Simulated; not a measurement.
# CrSe2: moment against volume, part 2 of 2

Aim: scale the cell of CrSe2 and follow its moments, with and without spin polarisation. The runs shown use LAPW and crystal datasets. Companion runs by PAW are cited. Its runs: free moments (LAPW); volume scaled by 0.7 (LAPW and crystal datasets); volume scaled by 0.7, no spin polarisation (LAPW); volume scaled by 0.76 (LAPW and crystal datasets); volume scaled by 0.76, no spin polarisation (LAPW); volume scaled by 1.2 (LAPW); volume scaled by 1.2, no spin polarisation (LAPW).

DFT LDA; a Materials Project cell. «Crystal datasets» are all-electron PAW datasets made for this crystal.

## Step 8: Volume scaled by 0.76, no spin polarisation, LAPW

Input file input.yaml:

```yaml
crystal:
  lattice:
    - [2.7342448023, -1.5777486006, 0.0]
    - [2.7342448023, 1.5777486006, 0.0]
    - [-0.8703242623, 0.0, 10.7115414828]
  atoms:
    - { symbol: Cr, position: [0.0, 0.0, 0.0] }
    - { symbol: Se, position: [0.68672526, 0.68672526, 0.12704565] }
    - { symbol: Se, position: [0.31327474, 0.31327474, 0.87295435] }
kpoints:
  mp_grid: { grid: [11, 11, 3] }
scf:
  occupations: { method: fermi_dirac, width: 0.1 }
  lower_state_search: "off"
hamiltonian:
  xc: lda
  pseudopotentials: { kind: all_electron, lapw: { basis_error: 0.001 } }
output:
  forces: true
  stress: true
  eigenvalues: false
```

Command:

```sh
$ dft run input.yaml --threads 2 --pin off --max-ram 6144MiB --backend cpu --events-out ev --progress --plain --runs-dir out
```

Output (excerpt; [...] marks lines left out):

```text
settings of this run that can trade accuracy for cost: output.eigenvalues: false. Do not mix this run's numbers with those of runs without the same settings; the input reference describes each key
LAPW: plane waves up to 9.791 Å⁻¹, error target 1.0e-3 eV per atom; small_component_spin mean_spin; Cr in spheres of 1.136 Å, 14 of its electrons in bands, Dirac shells []; Se in spheres of 1.138 Å, 24 of its electrons in bands, Dirac shells []
[...]
Pseudopotentials: kind: all_electron
Pseudopotential: Cr, LAPW, valence charge 14, Koelling and Harmon's equation, gaussian nucleus
Pseudopotential: Se, LAPW, valence charge 24, Koelling and Harmon's equation, gaussian nucleus
Functional definition: SPW92
[...]
Crystal: 3 atoms, lattice volume = 92.418 Å³
Basis set: ecut = 365.2310279336425 eV, 1447 PW (Γ), exchange–correlation at level 2
[...]
SCF iter  12: F=-160621.615790 eV  HF=-160621.615790 eV  |F-HF|=8.03e-9  |Δ(HF+E_count)|=   1.13e-7  Δρ=2.44e-6  dr2=3.54e-9  ethr=5.25e-12 (applied; sched 1.00e-12)  ⟨swp⟩=3.0  Hψ=11747  notcnv=0
[...]
SCF converged after 12 iterations
Free energy (F): -160621.615790 eV
[...]
E sigma→0 (E₀):  -160621.586549 eV
Entropy (-TS):   -0.058481 eV (-19.494 meV/atom)
Fermi energy:    5.325196 eV
[...]
--- Forces (eV/Å), atoms counted from 1 ---
  atom   1  Cr     0.00000000     0.00000000     0.00000000
  atom   2  Se     0.01487205     0.00000000     3.25466004
  atom   3  Se    -0.01487205     0.00000000    -3.25466004
[...]
--- Stress (GPa, compression-positive) ---
        7.916158       0.000000       0.070179
        0.000000       8.009280       0.000000
        0.070179       0.000000      15.356154
  P = ⅓ Tr σ = 10.4272 GPa (104.272 kbar)
settings of this run that can trade accuracy for cost: output.eigenvalues: false. Do not mix this run's numbers with those of runs without the same settings; the input reference describes each key
```

Wall time 47 s (2 threads of Intel Xeon Platinum 8488C (Sapphire Rapids), shared host); peak memory 1.1 GiB.

Result: pressure 10.43 GPa.

## Step 9: Volume scaled by 1.2, LAPW

Input file input.yaml:

```yaml
crystal:
  lattice:
    - [3.1839038673, -1.8372165751, 0.0]
    - [3.1839038673, 1.8372165751, 0.0]
    - [-1.0134530684, 0.0, 12.4731034776]
  atoms:
    - { symbol: Cr, position: [0.0, 0.0, 0.0], spin: 3.0 }
    - { symbol: Se, position: [0.68672526, 0.68672526, 0.12704565] }
    - { symbol: Se, position: [0.31327474, 0.31327474, 0.87295435] }
magnetization:
  spin_polarized: true
kpoints:
  mp_grid: { grid: [11, 11, 3] }
scf:
  occupations: { method: fermi_dirac, width: 0.1 }
  lower_state_search: "off"
hamiltonian:
  xc: lda
  pseudopotentials: { kind: all_electron, lapw: { basis_error: 0.001 } }
output:
  forces: true
  stress: true
  eigenvalues: false
  populations: true
```

Command:

```sh
$ dft run input.yaml --threads 2 --pin off --max-ram 6144MiB --backend cpu --events-out ev --progress --plain --runs-dir out
```

Output:

```text
settings of this run that can trade accuracy for cost: output.eigenvalues: false. Do not mix this run's numbers with those of runs without the same settings; the input reference describes each key
Cr: projections on atomic orbitals take those of the free atom 1s2 2s2 2p6 3s2 3p6 3d5 4s1, of charge +0.00 (hamiltonian.pseudopotentials.projection_atoms)
Se: projections on atomic orbitals take those of the free atom 1s2 2s2 2p6 3s2 3p6 3d10 4s2 4p4, of charge +0.00 (hamiltonian.pseudopotentials.projection_atoms)
LAPW: plane waves up to 8.117 Å⁻¹, error target 1.0e-3 eV per atom; small_component_spin mean_spin; Cr in spheres of 1.344 Å, 14 of its electrons in bands, Dirac shells []; Se in spheres of 1.303 Å, 24 of its electrons in bands, Dirac shells []
Engine: dft
[... 4 set-up lines as earlier in the session ...]
  exchange = slater_x
  correlation = pw_c
Crystal: 3 atoms, lattice volume = 145.923 Å³
Basis set: ecut = 251.01293793822995 eV, 1327 PW (Γ), exchange–correlation at level 2
Bands: 39, of which v1, the nominal top of the filled ones, is band 31 counted from 1 (30 counted from 0)
[... 1 set-up line as earlier in the session ...]
Space group: C2/m (ITA 12), of the structure as read, at distance tolerance 5.3e-5 Å
Magnetic group: BNS 12.58 (UNI 65), of the structure as read, at distance tolerance 5.3e-5 Å
k-points: 102 of 363
Non-local potential: Cr, projectors of the file, none
Non-local potential: Se, projectors of the file, none
Initial density: superposition of atomic densities (neutral atoms: chi_scale 0, normalization atom)
Starting moments: Σ|m| = 3 μB on 1 of 3 sites
Initial wavefunctions: plane waves of lowest kinetic energy (no species holds an atomic orbital)
Functional: x = slater, c = lda
iter 1 solved again at ethr=1.60e-2 eV; its pass at ethr=1.00e-1 eV (dr2=9.91e0 eV) is discarded
SCF iter   1: F=—  HF=-160624.321395 eV  |F-HF|=—  |Δ(HF+E_count)|=         —  Δρ=3.47e-2 (↑3.47e-2 ↓2.14e-2)  dr2=9.91e0  dr2_m=1.28e-1  M=1.997 μB ∫|m|=2.248 μB  β_m=0.30  ethr=1.60e-2  ⟨swp⟩=2.0  Hψ=50975  notcnv=0
preconditioner: auto → LDOS  [metal: Δε(μ)=0.006 eV  Ē_g=9.231 eV  σ=0.100 eV  W_gap=0.01  n_scr=38 (ndim 8)  ℏωp=13.0 eV  f_vac=0.516  D(μ)=3.62/eV (n_scr^D=26)]
spin=Collinear: LDOS preconditioning applied to the charge; magnetization (m = ρ↑ − ρ↓) channel mixes plain (no charge-response kernel on spin).
SCF iter   2: F=—  HF=-160622.187598 eV  |F-HF|=—  |Δ(HF+E_count)|=    2.13e0  Δρ=2.23e-2 (↑2.23e-2 ↓1.70e-2)  dr2=4.61e0  dr2_m=3.65e-2  M=1.999 μB ∫|m|=2.440 μB  β_m=0.30  ethr=1.60e-2  ⟨swp⟩=2.0  Hψ=22262  notcnv=0
SCF iter   3: F=—  HF=-160621.311485 eV  |F-HF|=—  |Δ(HF+E_count)|=   8.76e-1  Δρ=1.67e-2 (↑1.67e-2 ↓7.06e-3)  dr2=2.00e0  dr2_m=5.57e-2  M=2.397 μB ∫|m|=3.241 μB  β_m=1.00  ethr=7.44e-3  ⟨swp⟩=2.1  Hψ=24232  notcnv=0
SCF iter   4: F=—  HF=-160621.392473 eV  |F-HF|=—  |Δ(HF+E_count)|=   8.10e-2  Δρ=1.39e-2 (↑1.39e-2 ↓7.29e-3)  dr2=1.35e0  dr2_m=2.35e-2  M=2.040 μB ∫|m|=3.005 μB  β_m=0.30  ethr=3.23e-3  ⟨swp⟩=2.3  Hψ=23605  notcnv=0
iter 5 solved again at ethr=5.51e-5 eV; its pass at ethr=2.18e-3 eV (dr2=3.41e-2 eV) is discarded
SCF iter   5: F=—  HF=-160621.102370 eV  |F-HF|=—  |Δ(HF+E_count)|=   2.90e-1  Δρ=3.13e-3 (↑3.13e-3 ↓8.53e-4)  dr2=3.42e-2  dr2_m=3.59e-3  M=2.242 μB ∫|m|=3.403 μB  β_m=1.00  ethr=5.51e-5  ⟨swp⟩=2.0  Hψ=38925  notcnv=0
SCF iter   6: F=—  HF=-160621.105054 eV  |F-HF|=—  |Δ(HF+E_count)|=         —  Δρ=9.67e-4 (↑9.67e-4 ↓7.45e-4)  dr2=6.51e-3  dr2_m=2.37e-4  M=2.188 μB ∫|m|=3.428 μB  β_m=0.30  ethr=5.51e-5  ⟨swp⟩=2.0  Hψ=23155  notcnv=0
the basis was enlarged: its passes take 672.7 KiB over the memory plan, 2 of 2 planned eigensolver slots
SCF iter   7: F=—  HF=-160621.104379 eV  |F-HF|=—  |Δ(HF+E_count)|=   6.75e-4  Δρ=3.25e-4 (↑3.14e-4 ↓3.25e-4)  dr2=1.58e-4  dr2_m=1.07e-4  M=2.197 μB ∫|m|=3.449 μB  β_m=1.00  ethr=1.05e-5  ⟨swp⟩=2.0  Hψ=23167  notcnv=0
SCF iter   8: F=—  HF=-160621.104743 eV  |F-HF|=—  |Δ(HF+E_count)|=   3.64e-4  Δρ=2.50e-4 (↑2.23e-4 ↓2.50e-4)  dr2=7.72e-4  dr2_m=6.06e-6  M=2.190 μB ∫|m|=3.456 μB  β_m=0.30  ethr=2.55e-7  ⟨swp⟩=2.2  Hψ=23211  notcnv=0
SCF iter   9: F=—  HF=-160621.104618 eV  |F-HF|=—  |Δ(HF+E_count)|=   1.24e-4  Δρ=1.01e-4 (↑7.90e-5 ↓1.01e-4)  dr2=2.79e-6  dr2_m=1.06e-5  M=2.194 μB ∫|m|=3.464 μB  β_m=1.00  ethr=2.55e-7  ⟨swp⟩=2.0  Hψ=23154  notcnv=0
SCF iter  10: F=—  HF=-160621.104636 eV  |F-HF|=—  |Δ(HF+E_count)|=   1.76e-5  Δρ=4.57e-5 (↑4.57e-5 ↓3.72e-5)  dr2=3.85e-7  dr2_m=2.25e-6  M=2.194 μB ∫|m|=3.469 μB  β_m=1.00  ethr=4.50e-9  ⟨swp⟩=2.8  Hψ=24160  notcnv=0
SCF iter  11: F=—  HF=-160621.104639 eV  |F-HF|=—  |Δ(HF+E_count)|=   3.25e-6  Δρ=1.67e-5 (↑1.17e-5 ↓1.67e-5)  dr2=1.03e-7  dr2_m=2.59e-7  M=2.194 μB ∫|m|=3.471 μB  β_m=1.00  ethr=6.21e-10  ⟨swp⟩=3.0  Hψ=23970  notcnv=0
SCF iter  12: F=—  HF=-160621.104640 eV  |F-HF|=—  |Δ(HF+E_count)|=   4.85e-7  Δρ=9.92e-6 (↑9.92e-6 ↓4.91e-6)  dr2=1.09e-7  dr2_m=7.23e-8  M=2.194 μB ∫|m|=3.472 μB  β_m=0.30  ethr=1.66e-10  ⟨swp⟩=2.6  Hψ=23998  notcnv=0
Mixer restart at iter 12: flushing history
spin-set hold released at iteration 12 (site moments contracting): the magnetisation degrees of freedom join the quasi-Newton model from the next iteration; the mixer history was flushed
SCF iter  13: F=—  HF=-160621.104640 eV  |F-HF|=—  |Δ(HF+E_count)|=   2.92e-8  Δρ=7.72e-6 (↑7.72e-6 ↓3.95e-6)  dr2=6.26e-8  dr2_m=4.47e-8  M=2.194 μB ∫|m|=3.472 μB  β_m=0.65  ethr=1.66e-10  ⟨swp⟩=2.0  Hψ=23154  notcnv=0
SCF iter  14: F=-160621.104640 eV  HF=-160621.104640 eV  |F-HF|=1.54e-9  |Δ(HF+E_count)|=   5.65e-8  Δρ=9.15e-7 (↑9.15e-7 ↓5.35e-7)  dr2=8.03e-10  dr2_m=6.19e-10  M=2.194 μB ∫|m|=3.473 μB  ethr=1.01e-10  ⟨swp⟩=2.1  Hψ=23179  notcnv=0
SCF 1 converged in 14 iterations: F = -160621.104640 eV  dr2 = 8.03e-10
SCF converged after 14 iterations
Magnetization: 2.1940 μB (32.0970 up, 29.9030 down)
Absolute magnetization: 3.4728 μB (∫|ρ↑−ρ↓|)
Spin contamination: 0.3189 ħ² per cell (⟨S²⟩ above its minimum at these occupations)
Per-site moments (μB) at R_I (Å): [(2.7179404160269645, 1.3444779085211975), (-0.2565927956323044, 1.30329021601003), (-0.2565927956323044, 1.30329021601003)]
Free energy (F): -160621.104640 eV
Harris-Foulkes:  -160621.104640 eV  (|F-HF|=1.54e-9)
Internal energy: -160621.018833 eV  (E = F + TS)
E sigma→0 (E₀):  -160621.061737 eV
Entropy (-TS):   -0.085806 eV (-28.602 meV/atom)
Fermi energy:    0.712236 eV
--- Per-component energies (eV) ---
  E_band       = -3948.687979
  E_kinetic    = 164002.482658
  E_xc         = -5884.617896
  E_electrostatic = -318738.883596  (all electrons and nuclei)
  E_smearing   = -0.085806  (= −TS)
  E_closure    = 0.000000  (closes the sum)
  E_atoms      = -160602.152784  (free atoms, spherical and without spin; not in F)
  Σ components = -160621.104640   (vs F -160621.104640, Δ=0.00e0)
  Basis errors (estimates in eV, not in F): energy 4.3e-4 per atom: plane waves 3.9e-4 (2.3e-4 summed), levels above the bands 1.5e-30, relativity 2.5e-9, radial functions 3.9e-5, core shells 7.5e-9; eigenvalues (radial functions only) 1.5e-6; not estimated: angular momenta, meshes, grids; target (lapw.basis_error) 1.0e-3; muffin-tin radii Cr 1.344 Å, Se 1.303 Å
--- Forces (eV/Å), atoms counted from 1 ---
  atom   1  Cr     0.00000000     0.00000000     0.00000000
  atom   2  Se     0.00203340     0.00000000    -1.87096730
  atom   3  Se    -0.00203340    -0.00000000     1.87096730
  max |Σ_I F_I| component: 4.44e-16 eV/Å
--- Stress (GPa, compression-positive) ---
       -7.487758       0.000000       0.007072
        0.000000      -7.480186       0.000000
        0.007072       0.000000      -6.508595
  P = ⅓ Tr σ = -7.1588 GPa (-71.588 kbar)
--- Löwdin populations: 3 sites ---
  site symbol       q [e]    m [muB]
     0     Cr     23.3682     2.8694
     1     Se     34.2386    -0.3507
     2     Se     34.2386    -0.3507
  spilling = 0.001681 (of n_electrons = 92.000000)
settings of this run that can trade accuracy for cost: output.eigenvalues: false. Do not mix this run's numbers with those of runs without the same settings; the input reference describes each key
```

It took 84 s on 2 threads of Intel Xeon Platinum 8488C (Sapphire Rapids), shared host; peak memory 1.3 GiB.

Read from it: total moment 2.19 μB; site moments Cr1 2.72, Se2 -0.26, Se3 -0.26 μB; pressure -7.16 GPa.

## Step 10: Volume scaled by 1.2, no spin polarisation, LAPW

input.yaml, as its differences from that of step 9:

```diff
@@ -6,7 +6,5 @@
   atoms:
-    - { symbol: Cr, position: [0.0, 0.0, 0.0], spin: 3.0 }
+    - { symbol: Cr, position: [0.0, 0.0, 0.0] }
     - { symbol: Se, position: [0.68672526, 0.68672526, 0.12704565] }
     - { symbol: Se, position: [0.31327474, 0.31327474, 0.87295435] }
-magnetization:
-  spin_polarized: true
 kpoints:
@@ -23,2 +21 @@
   eigenvalues: false
-  populations: true
```

Command:

```sh
$ dft run input.yaml --threads 2 --pin off --max-ram 6144MiB --backend cpu --events-out ev --progress --plain --runs-dir out
```

Output (excerpt; [...] marks lines left out):

```text
settings of this run that can trade accuracy for cost: output.eigenvalues: false. Do not mix this run's numbers with those of runs without the same settings; the input reference describes each key
LAPW: plane waves up to 8.117 Å⁻¹, error target 1.0e-3 eV per atom; small_component_spin mean_spin; Cr in spheres of 1.344 Å, 14 of its electrons in bands, Dirac shells []; Se in spheres of 1.303 Å, 24 of its electrons in bands, Dirac shells []
[...]
[... 4 set-up lines as earlier in the session ...]
[...]
Crystal: 3 atoms, lattice volume = 145.923 Å³
Basis set: ecut = 251.01293793822995 eV, 1327 PW (Γ), exchange–correlation at level 2
[...]
SCF iter  11: F=-160620.449781 eV  HF=-160620.449782 eV  |F-HF|=3.86e-8  |Δ(HF+E_count)|=   6.89e-7  Δρ=3.66e-6  dr2=2.19e-8  ethr=3.40e-9  ⟨swp⟩=2.0  Hψ=11628  notcnv=0
[...]
SCF converged after 11 iterations
Free energy (F): -160620.449781 eV
[...]
E sigma→0 (E₀):  -160620.368729 eV
Entropy (-TS):   -0.162105 eV (-54.035 meV/atom)
Fermi energy:    1.085466 eV
[...]
--- Forces (eV/Å), atoms counted from 1 ---
  atom   1  Cr     0.00000000     0.00000000     0.00000000
  atom   2  Se     0.00155440     0.00000000    -2.12808186
  atom   3  Se    -0.00155440    -0.00000000     2.12808186
[...]
--- Stress (GPa, compression-positive) ---
      -10.113285       0.000000       0.005393
        0.000000     -10.108466       0.000000
        0.005393       0.000000      -7.403382
  P = ⅓ Tr σ = -9.2084 GPa (-92.084 kbar)
settings of this run that can trade accuracy for cost: output.eigenvalues: false. Do not mix this run's numbers with those of runs without the same settings; the input reference describes each key
```

It took 34 s on 2 threads of Intel Xeon Platinum 8488C (Sapphire Rapids), shared host; peak memory 1 GiB.

Read from it: pressure -9.21 GPa.

## Step 11: All runs together

Rows by PAW come from runs of the same series that aren't printed here.

| method | volume × | start | largest site moment (μB) | total moment (μB) | pressure (GPa) | gain by magnetism (meV/atom) |
| --- | --- | --- | --- | --- | --- | --- |
| LAPW | 0.7 | no spin | – | – | 20.0 | – |
| LAPW | 0.7 | moments | 0.00 | 0.00 | 20.0 | 0.0 |
| LAPW | 0.76 | no spin | – | – | 10.4 | – |
| LAPW | 0.76 | moments | 0.00 | 0.00 | 10.4 | 0.0 |
| LAPW | 1 | moments | 2.36 | 2.13 | -3.4 | – |
| LAPW | 1.2 | no spin | – | – | -9.2 | – |
| LAPW | 1.2 | moments | 2.72 | 2.19 | -7.2 | 218.3 |
| PAW | 0.7 | no spin | – | – | 20.0 | – |
| PAW | 0.7 | moments | 0.00 | 0.00 | 20.0 | 0.0 |
| PAW | 0.76 | no spin | – | – | 10.4 | – |
| PAW | 0.76 | moments | 0.00 | 0.00 | 10.4 | 0.0 |
| PAW | 0.76 | small moments | 0.00 | 0.00 | 10.4 | 0.0 |
| PAW | 0.82 | no spin | – | – | 3.8 | – |
| PAW | 0.82 | moments | 0.00 | 0.00 | 3.8 | 0.0 |
| PAW | 0.82 | small moments | 0.00 | 0.00 | 3.8 | 0.0 |
| PAW | 0.88 | no spin | – | – | -0.7 | – |
| PAW | 0.88 | moments | 1.86 | 1.88 | 1.9 | 19.4 |
| PAW | 0.94 | no spin | – | – | -3.8 | – |
| PAW | 0.94 | moments | 2.12 | 2.08 | -1.1 | 61.1 |
| PAW | 1 | no spin | – | – | -6.0 | – |
| PAW | 1 | moments | 2.26 | 2.12 | -3.4 | 101.9 |
| PAW | 1.06 | no spin | – | – | -7.5 | – |
| PAW | 1.06 | moments | 2.37 | 2.15 | -5.1 | 139.7 |
| PAW | 1.12 | no spin | – | – | -8.4 | – |
| PAW | 1.12 | moments | 2.48 | 2.17 | -6.2 | 174.7 |
| PAW | 1.2 | no spin | – | – | -9.2 | – |
| PAW | 1.2 | moments | 2.62 | 2.19 | -7.2 | 217.9 |
| crystal datasets | 0.7 | moments | 0.00 | 0.00 | 20.0 | – |
| crystal datasets | 0.76 | moments | 0.00 | 0.00 | 10.4 | – |

## Step 12: Results

The summary covers parts 1 to 2.

| quantity | value |
| --- | --- |
| total moment at 0.7 (PAW) | 0.00 μB |
| total moment at 1 (PAW) | 2.12 μB |
| total moment at 1.2 (PAW) | 2.19 μB |
| moments appear by | 0.88 of the volume |

**Reading.** By PAW the total moment runs from 0.00 μB at 0.7 of the volume to 2.19 μB at 1.2. By PAW a moment holds from 0.88 of the volume on; compression widens the bands and works against it. At the given cell magnetism adds +2.6 GPa to the pressure. Other magnetic orders may lie lower; this is the state that the run reached. With one magnetic atom in the cell only ferromagnetic order fits; the real order can differ. The k mesh (11×11×3) wasn't tested for convergence.
